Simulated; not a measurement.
A relaxation computed with an electronic-structure code, from input to last step.

```yaml
crystal:
  lattice:
    - [0.0, 4.458286, 4.458286]
    - [4.458286, 0.0, 4.458286]
    - [4.458286, 4.458286, 0.0]
  atoms:
    - { symbol: K, position: [0.75, 0.75, 0.75] }
    - { symbol: K, position: [0.25, 0.25, 0.25] }
    - { symbol: Na, position: [0.5, 0.5, 0.5] }
    - { symbol: "Y", position: [0.0, 0.0, 0.0] }
    - { symbol: F, position: [0.755598, 0.244402, 0.244402] }
    - { symbol: F, position: [0.244402, 0.244402, 0.755598] }
    - { symbol: F, position: [0.244402, 0.755598, 0.755598] }
    - { symbol: F, position: [0.244402, 0.755598, 0.244402] }
    - { symbol: F, position: [0.755598, 0.244402, 0.755598] }
    - { symbol: F, position: [0.755598, 0.755598, 0.244402] }
basis:
  ecutwfc: 420
kpoints:
  mp_grid: { grid: [6, 6, 6] }
hamiltonian:
  xc: pbe
scf:
  occupations: { method: gaussian, width: 0.02 }
output:
  forces: true
  stress: true
  eigenvalues: true
relax:
  adjacent_minimum: "off"
  f_tol: 0.01
  max_steps: 40
```

```bash
dft run input.yaml --threads 2 --pin off --max-ram 5120MiB --backend cpu --events-out ev --progress --plain --runs-dir out
```

Level of theory: DFT PBE, scalar-relativistic, plane waves, PAW.

Of 3 frames 3 are shown, positions in Å and forces in eV/Å; the SCF threshold varies from step to step.

```xyz
10
Lattice="0.0000 4.4583 4.4583 4.4583 0.0000 4.4583 4.4583 4.4583 0.0000" Properties=species:S:1:pos:R:3:forces:R:3 pbc="T T T" step=1 free_energy_over_end_meV_per_atom=0.41
K     6.6874    6.6874    6.6874    0.0000    0.0000    0.0000
K     2.2291    2.2291    2.2291    0.0000    0.0000    0.0000
Na    4.4583    4.4583    4.4583    0.0000    0.0000    0.0000
Y     0.0000    0.0000    0.0000    0.0000    0.0000    0.0000
F     2.1792    4.4583    4.4583   -0.1488    0.0000    0.0000
F     4.4583    4.4583    2.1792    0.0000    0.0000   -0.1488
F     6.7373    4.4583    4.4583    0.1488    0.0000    0.0000
F     4.4583    2.1792    4.4583    0.0000   -0.1488    0.0000
F     4.4583    6.7373    4.4583    0.0000    0.1488    0.0000
F     4.4583    4.4583    6.7373    0.0000    0.0000    0.1488
10
Lattice="0.0000 4.4583 4.4583 4.4583 0.0000 4.4583 4.4583 4.4583 0.0000" Properties=species:S:1:pos:R:3:forces:R:3 pbc="T T T" step=2 free_energy_over_end_meV_per_atom=0.00
K     6.6874    6.6874    6.6874    0.0000    0.0000    0.0000
K     2.2291    2.2291    2.2291    0.0000    0.0000    0.0000
Na    4.4583    4.4583    4.4583    0.0000    0.0000    0.0000
Y     0.0000    0.0000    0.0000    0.0000    0.0000    0.0000
F     2.1700    4.4583    4.4583    0.0019    0.0000    0.0000
F     4.4583    4.4583    2.1700    0.0000    0.0000    0.0019
F     6.7466    4.4583    4.4583   -0.0019    0.0000    0.0000
F     4.4583    2.1700    4.4583    0.0000    0.0019    0.0000
F     4.4583    6.7466    4.4583    0.0000   -0.0019    0.0000
F     4.4583    4.4583    6.7466    0.0000    0.0000   -0.0019
10
Lattice="0.0000 4.4583 4.4583 4.4583 0.0000 4.4583 4.4583 4.4583 0.0000" Properties=species:S:1:pos:R:3:forces:R:3 pbc="T T T" step=3 free_energy_over_end_meV_per_atom=0.00
K     6.6874    6.6874    6.6874    0.0000    0.0000    0.0000
K     2.2291    2.2291    2.2291    0.0000    0.0000    0.0000
Na    4.4583    4.4583    4.4583    0.0000    0.0000    0.0000
Y     0.0000    0.0000    0.0000    0.0000    0.0000    0.0000
F     2.1700    4.4583    4.4583    0.0018    0.0000    0.0000
F     4.4583    4.4583    2.1700    0.0000    0.0000    0.0018
F     6.7466    4.4583    4.4583   -0.0018    0.0000    0.0000
F     4.4583    2.1700    4.4583    0.0000    0.0018    0.0000
F     4.4583    6.7466    4.4583    0.0000   -0.0018    0.0000
F     4.4583    4.4583    6.7466    0.0000    0.0000   -0.0018
```

The run took 18 s on 2 threads of AMD EPYC (Zen 3), on a shared host, peak memory 0.56 GiB.